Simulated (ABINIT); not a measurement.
# BaSi2 (P-3m1) in ABINIT: notebook

One crystal, BaSi2, is run at these levels: r2SCAN, LDA, PBE; tasks: single point.

Program: ABINIT 10.8.3 (patched build). These are calculated values, not measurements. Logs are shortened: lines on timing, memory, paths and dates and some standing lists are left out, and cuts for length are marked. The log counts tension as positive stress, the text compression.

### Step 1. Starting point

The structure is trigonal, space group P-3m1 (No. 164). The conventional cell has a = 4.062 Å, b = 4.062 Å, c = 5.409 Å, α = 90.00°, β = 90.00°, γ = 120.00°. Around Ba (site symmetry -3m) lie 6 Si at 3.33 Å. Si (site symmetry 3m) has 3 Si at 2.45 Å as nearest neighbours.

The cell is a database's computed one.

### Step 2. Single point, r2SCAN

Input file run.abi:

```
# Pseudopotentials
pp_dirpath "./"
pseudos "Ba.GGA_PBE-JTH.xml, Si.GGA_PBE-JTH.xml"

# Structure
acell 3*1.0
rprim
     7.6761153398     0.0000000000     0.0000000000
    -3.8380576700     6.6477108867     0.0000000000
     0.0000000000     0.0000000000    10.2217329064
ntypat 2
znucl 56 14
natom 3
typat 1 2 2
xred
     0.0000000000     0.0000000000     0.0000000000
     0.3333333333     0.6666666667     0.4357641500
     0.6666666667     0.3333333333     0.5642358500

# Plane-wave basis
ecut 18.0
pawecutdg 36.0

# k points
kptopt 1
ngkpt 5 5 3
nshiftk 1
shiftk 0.0 0.0 0.0

# Exchange and correlation
ixc -497498
usekden 1
pawxcdev 0

# Bands and occupations
nband 13
occopt 3
tsmear 0.05 eV

# SCF cycle
nstep 100
tolvrs 1.0e-7

# Output
iomode 3
prtwf 0
prtden 0
prteig 0
prtebands 0
enunit 1
```

Potentials or basis: JTH PAW PBE v2.0.

Started as:

```
$ abinit run.abi > log 2>&1
```

run.abo:

```text
.Version 10.8.3 of ABINIT
 Symmetries : space group P-3 m 1 (#164); Bravais hP (primitive hexag.)
================================================================================
 Values of the parameters that define the memory need of the present run
     intxc =       0    ionmov =       0      iscf =      17    lmnmax =      18
     lnmax =       6     mgfft =      40  mpssoang =       3    mqgrid =    3001
     natom =       3  nloc_mem =       2    nspden =       1   nspinor =       1
    nsppol =       1      nsym =      12    n1xccc =       1    ntypat =       2
    occopt =       3   xclevel =       2
       mpw =        1934          nfft =       36000          nkpt =          12
 PAW method is used; the additional fine FFT grid is defined by:
   mgfftf=        60    nfftf =    121500
================================================================================
================================================================================

--------------------------------------------------------------------------------
------------- Echo of variables that govern the present computation ------------
--------------------------------------------------------------------------------
 -outvars: echo values of preprocessed input variables --------
            acell      1.0000000000E+00  1.0000000000E+00  1.0000000000E+00 Bohr
              amu      1.37327000E+02  2.80855000E+01
             ecut      1.80000000E+01 Hartree
           enunit           1
              ixc     -497498
         kptrlatt        5    0    0      0    5    0      0    0    3
          kptrlen      3.06651987E+01
            natom           3
            nband          13
            ngfft          30      30      40
          ngfftdg          45      45      60
             nkpt          12
            nstep         100
             nsym          12
           ntypat           2
           occopt           3
        pawecutdg      3.60000000E+01 Hartree
         pawxcdev           0
           prtden           0
        prtebands           0
           prteig           0
          prtkden           1
            prtwf           0
            rprim      7.6761153398E+00  0.0000000000E+00  0.0000000000E+00
                      -3.8380576700E+00  6.6477108867E+00  0.0000000000E+00
                       0.0000000000E+00  0.0000000000E+00  1.0221732906E+01
          spgroup         164
           tolvrs      1.00000000E-07
           tsmear      1.83746611E-03 Hartree
            typat      1  2  2
          usekden           1
           useylm           1
           xangst      0.0000000000E+00  0.0000000000E+00  0.0000000000E+00
                      -3.5278480450E-11  2.3452114024E+00  2.3570953962E+00
                       2.0310126516E+00  1.1726057012E+00  3.0520127101E+00
            xcart      0.0000000000E+00  0.0000000000E+00  0.0000000000E+00
                      -6.6666666190E-11  4.4318072578E+00  4.4542647515E+00
                       3.8380576699E+00  2.2159036289E+00  5.7674681549E+00
             xred      0.0000000000E+00  0.0000000000E+00  0.0000000000E+00
                       3.3333333333E-01  6.6666666667E-01  4.3576415000E-01
                       6.6666666667E-01  3.3333333333E-01  5.6423585000E-01
            znucl       56.00000   14.00000

================================================================================

 chkinp: Checking input parameters for consistency.

================================================================================
== DATASET  1 ==================================================================

--- !DatasetInfo
iteration_state: {dtset: 1, }
dimensions: {natom: 3, nkpt: 12, mband: 13, nsppol: 1, nspinor: 1, nspden: 1, mpw: 1934, }
cutoff_energies: {ecut:  18.0, pawecutdg:  36.0, }
electrons: {nelect:   1.80000000E+01, charge:   0.00000000E+00, occopt:   3.00000000E+00, tsmear:   1.83746611E-03, }
meta: {optdriver: 0, ionmov: 0, optcell: 0, iscf: 17, paral_kgb: 0, }
...

 Real(R)+Recip(G) space primitive vectors, cartesian coordinates (Bohr,Bohr^-1):
 R(1)=  7.6761153  0.0000000  0.0000000  G(1)=  0.1302742  0.0752139  0.0000000
 R(2)= -3.8380577  6.6477109  0.0000000  G(2)=  0.0000000  0.1504277  0.0000000
 R(3)=  0.0000000  0.0000000 10.2217329  G(3)=  0.0000000  0.0000000  0.0978308
 Unit cell volume ucvol=  5.2160067E+02 bohr^3
 Angles (23,13,12)=  9.00000000E+01  9.00000000E+01  1.20000000E+02 degrees

 Coarse grid specifications (used for wave-functions):

 getcut: wavevector=  0.0000  0.0000  0.0000  ngfft=  30  30  40
         ecut(hartree)=     18.000   => boxcut(ratio)=   2.04786

 Fine grid specifications (used for densities):

 getcut: wavevector=  0.0000  0.0000  0.0000  ngfft=  45  45  60
         ecut(hartree)=     36.000   => boxcut(ratio)=   2.12224

--- Pseudopotential description ------------------------------------------------
- pspini: atom type   1  psp file is ./Ba.GGA_PBE-JTH.xml
[... 63 lines left out ...]
- [  0.0000000,   0.0000000,  10.2217329, ]
lattice_lengths: [   7.67612,    7.67612,   10.22173, ]
lattice_angles: [ 90.000,  90.000, 120.000, ] # degrees, (23, 13, 12)
lattice_volume:   5.2160067E+02
convergence: {deltae: -3.498E-07, res2:  5.365E-08, residm:  1.587E-06, diffor: null, }
etotal    :  -4.73497829E+00
entropy   :   0.00000000E+00
fermie    :   1.92267297E-01
cartesian_stress_tensor: # hartree/bohr^3
- [ -3.13313182E-06,   7.07649669E-14,   0.00000000E+00, ]
- [  7.07649669E-14,  -3.13313189E-06,   0.00000000E+00, ]
- [  0.00000000E+00,   0.00000000E+00,   3.03950277E-05, ]
pressure_GPa:  -2.3663E-01
xred      :
- [  0.0000E+00,   0.0000E+00,   0.0000E+00, Ba]
- [  3.3333E-01,   6.6667E-01,   4.3576E-01, Si]
- [  6.6667E-01,   3.3333E-01,   5.6424E-01, Si]
cartesian_forces: # hartree/bohr
- [ -2.39467368E-26,  -1.38256550E-26,  -1.44560290E-19, ]
- [  1.19733684E-26,   2.76513099E-26,   3.43389885E-03, ]
- [  1.19733684E-26,  -1.38256550E-26,  -3.43389885E-03, ]
force_length_stats: {min:   1.44560290E-19, max:   3.43389885E-03, mean:   2.28926590E-03, }
...

 Integrated electronic density in atomic spheres:
 ------------------------------------------------
 Atom  Sphere_radius  Integrated_density
    1        2.31519          6.53177841
    2        1.90945          1.46926289
    3        1.90945          1.46926289

================================================================================

 ----iterations are completed or convergence reached----

 Mean square residual over all n,k,spin=   26.327E-09; max=  15.869E-07
 reduced coordinates (array xred) for    3 atoms
       0.000000000000      0.000000000000      0.000000000000
       0.333333333333      0.666666666667      0.435764150000
       0.666666666667      0.333333333333      0.564235850000
 rms dE/dt=  1.6546E-02; max dE/dt=  3.5100E-02; dE/dt below (all hartree)
    1       0.000000000000      0.000000000000      0.000000000000
    2      -0.000000000000     -0.000000000000     -0.035100396887
    3      -0.000000000000      0.000000000000      0.035100396887

 cartesian coordinates (angstrom) at end:
    1      0.00000000000000     0.00000000000000     0.00000000000000
    2     -0.00000000003528     2.34521140235126     2.35709539621499
    3      2.03101265164705     1.17260570117563     3.05201271011957

 cartesian forces (hartree/bohr) at end:
    1     -0.00000000000000    -0.00000000000000    -0.00000000000000
    2      0.00000000000000     0.00000000000000     0.00343389885140
    3      0.00000000000000    -0.00000000000000    -0.00343389885140
 frms,max,avg= 1.6187554E-03 3.4338989E-03   0.000E+00  0.000E+00  0.000E+00 h/b

 cartesian forces (eV/Angstrom) at end:
    1     -0.00000000000000    -0.00000000000000    -0.00000000000000
    2      0.00000000000000     0.00000000000000     0.17657817856317
    3      0.00000000000000    -0.00000000000000    -0.17657817856317
 frms,max,avg= 8.3239752E-02 1.7657818E-01   0.000E+00  0.000E+00  0.000E+00 e/A
 length scales=  1.000000000000  1.000000000000  1.000000000000 bohr
              =  0.529177210544  0.529177210544  0.529177210544 angstroms
 Fermi (or HOMO) energy (eV) =   5.23186   Average Vxc (eV)= -10.21019
 Eigenvalues (   eV  ) for nkpt=  12  k points:
 kpt#   1, nband= 13, wtk=  0.01333, kpt=  0.0000  0.0000  0.0000 (reduced coord)
 -23.90345   -8.95395   -8.37039   -8.37039   -6.38299    1.82392    3.23119    3.23119
   4.00230    5.59794    7.33284    7.33284    8.56560
 prteigrs : prtvol=0 or 1, do not print more k-points.

--- !EnergyTerms
iteration_state     : {dtset: 1, }
comment             : Components of total free energy in Hartree
kinetic             :  1.19829471930997E+01
hartree             :  3.27151106193765E+00
xc                  : -1.40213063586744E+01
Ewald energy        : -3.11290349616771E+01
psp_core            :  2.45535914149799E+00
local_psp           : -1.05487344518085E+01
PAW spherical_terms :  3.32547728920966E+01
internal            : -4.73448548352805E+00
'-kT*entropy'       : -5.47862834474025E-04
total_energy        : -4.73503334636252E+00
total_energy_eV     : -1.28846821275470E+02
...

--- !EnergyTermsDC
iteration_state     : {dtset: 1, }
comment             : '"Double-counting" decomposition of free energy'
band_energy         : -3.53606719001118E+00
Ewald energy        : -3.11290349616771E+01
psp_core            :  2.45535914149799E+00
xc_dc               : -4.96493185222905E+00
PAW spherical_terms :  3.24402444328304E+01
internal            : -4.73443042958888E+00
'-kT*entropy'       : -5.47862834474025E-04
total_energy_dc     : -4.73497829242335E+00
total_energy_dc_eV  : -1.28845323181467E+02
...

--- !EnergyTermsWithPAWCore
iteration_state     : {dtset: 1, }
comment             : 'Components of total free energy, including PAW core contributions'
Total energy        : -8.71654256824803E+03
Total energy DC     : -8.71654251319409E+03
Total energy (eV)   : -2.37189206554132E+05
Total energy DC (eV): -2.37189205056038E+05
...

 Cartesian components of stress tensor (hartree/bohr^3)
  sigma(1 1)= -3.13313182E-06  sigma(3 2)=  0.00000000E+00
  sigma(2 2)= -3.13313189E-06  sigma(3 1)=  0.00000000E+00
  sigma(3 3)=  3.03950277E-05  sigma(2 1)=  7.07649669E-14

-Cartesian components of stress tensor (GPa)         [Pressure= -2.3663E-01 GPa]
- sigma(1 1)= -9.21799205E-02  sigma(3 2)=  0.00000000E+00
- sigma(2 2)= -9.21799228E-02  sigma(3 1)=  0.00000000E+00
- sigma(3 3)=  8.94252588E-01  sigma(2 1)=  2.08197721E-09

== END DATASET(S) ==============================================================
================================================================================

 -outvars: echo values of variables after computation  --------
            acell      1.0000000000E+00  1.0000000000E+00  1.0000000000E+00 Bohr
           etotal     -4.7349782924E+00
            fcart     -2.3946736828E-26 -1.3825654954E-26 -1.4456028966E-19
                       1.1973368414E-26  2.7651309907E-26  3.4338988514E-03
                       1.1973368414E-26 -1.3825654953E-26 -3.4338988514E-03
            rprim      7.6761153398E+00  0.0000000000E+00  0.0000000000E+00
                      -3.8380576700E+00  6.6477108867E+00  0.0000000000E+00
                       0.0000000000E+00  0.0000000000E+00  1.0221732906E+01
           strten     -3.1331318164E-06 -3.1331318925E-06  3.0395027668E-05
                       0.0000000000E+00  0.0000000000E+00  7.0764966948E-14
           xangst      0.0000000000E+00  0.0000000000E+00  0.0000000000E+00
                      -3.5278480450E-11  2.3452114024E+00  2.3570953962E+00
                       2.0310126516E+00  1.1726057012E+00  3.0520127101E+00
             xred      0.0000000000E+00  0.0000000000E+00  0.0000000000E+00
                       3.3333333333E-01  6.6666666667E-01  4.3576415000E-01
                       6.6666666667E-01  3.3333333333E-01  5.6423585000E-01
 Calculation completed.
```

It took 56 s on 1 thread of Arm Neoverse V1, shared host; peak memory 0.15 GiB.

What came out:

| Item | Value |
| --- | --- |
| Free energy | -128.8453 eV |
| Pressure | -0.2 GPa |
| Largest force | 0.177 eV/Å |
| Band gap on the k mesh | none (metal or under the smearing width) |
| Valence electrons inside the program's atomic spheres | Ba 6.53; Si 1.47 |

Forces in eV/Å, atoms in the order of the input:
```
Ba   0.000  0.000  0.000
Si   0.000  0.000  0.177
Si   0.000  0.000 -0.177
```

Levels at points of the mesh, in eV from the Fermi level:
| k point | band 6 | band 7 | band 8 | band 9 | band 10 | band 11 | band 12 | band 13 |
| --- | --- | --- | --- | --- | --- | --- | --- | --- |
| (0.00, 0.00, 0.00) | -3.41 | -2.00 | -2.00 | -1.23 | 0.37 | 2.10 | 2.10 | 3.33 |

Caveat: the k mesh is coarse (spacing up to 0.39 Å⁻¹), so the values aren't converged; this set's barium file shifts pressures by 1.5 GPa and gaps by 0.1 eV against other sets; totals of a meta-GGA on PAW files have another zero than those of a GGA; the PAW data sets were made with another functional, which shifts forces and pressure a little. Spin-orbit coupling is left out, which matters for the levels of Ba.

(Continued in part 2 of 2.)
